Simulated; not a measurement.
Runs of the program on TiP. Symmetry: P6_3/mmc, No. 194, hexagonal system. The conventional cell has a = 4.234 Å, b = 4.234 Å, c = 4.871 Å, α = 90.00°, β = 90.00°, γ = 120.00°. Ti (site symmetry -6m2) has 5 P at 2.44 Å as nearest neighbours. Around P (site symmetry -6m2) lie 5 Ti at 2.44 Å. The cell comes from a database or a generator and needn't be the stable form of this composition.

| task | level | U | cell | k mesh | cutoff (eV) | points for each segment of the path | hubbard projectors | double counting | mesh quality | gap on the mesh (eV) | pressure (GPa) | relaxed volume (Å³/atom) |
| --- | --- | --- | --- | --- | --- | --- | --- | --- | --- | --- | --- | --- |
| relaxation of cell and atoms | PBE0 | - | relaxed | 4 × 4 × 4 | 420 | - | - | - | coarse | none | - | (a) |
| band structure | HSE06 | - | as given | 6 × 6 × 4 | 420 | 4 | - | - | not flagged | none | - | - |
| relaxation of cell and atoms | r2SCAN+U | Ti d U = 5 eV | relaxed | 7 × 7 × 6 | 500 | - | ortho-atomic (the default) | fll (the default) | not flagged | none | 0.0 | 20.11 |
| relaxation of cell and atoms | r2SCAN+U | Ti d U = 2 eV | relaxed | 7 × 7 × 6 | 500 | - | ortho-atomic (the default) | fll (the default) | not flagged | none | 0.0 | 19.10 |
| projected density of states | PBEsol+U | Ti d U = 5 eV | as given | 7 × 7 × 6 | 420 | - | ortho-atomic (the default) | fll (the default) | not flagged | none | 1.7 | - |

Alike in all rows: potentials or basis built-in PAW; no spin polarisation; smearing fermi-dirac 0.05 eV.

**Question.** Estimate the missing entries.

**Answer.** (a) 18.43.

Caveats: some runs use coarse meshes; the PAW data sets come from PBE, with cores solved anew for the run's functional, which leaves a small shift of forces and pressure; the plane-wave basis is chosen anew once the cell has moved, so the energies of steps on either side of that aren't comparable (some runs); U without spin polarisation on a metal has little footing (some runs); the U is typed as a test and isn't derived for this compound (some runs); the density of states is complete only up to the lowest level of the last band computed (some runs).

A k mesh can miss the band edges.

A gap of «none» marks a metal or a gap under the smearing width.

Not every run made on this cell is shown here.

Timing: 5 timed runs behind this (inputs of 4 atoms) needed 15 s to 1.8 min of wall time each (median 34 s), on 2 threads of various AMD EPYC, Arm Neoverse and Intel Xeon processors, plus one NVIDIA H100 GPU for 2 of the runs. Among them: r2SCAN+U cell relaxation (2 runs), 20 to 34 s each on 2 threads; HSE06 band structure, 1.7 min on one NVIDIA H100 GPU, with 2 threads; PBE0 cell relaxation, 1.8 min on one NVIDIA H100 GPU, with 2 threads. The times give a sense of scale, and aren't a controlled comparison. The hosts were shared with other jobs. The program was a development build.
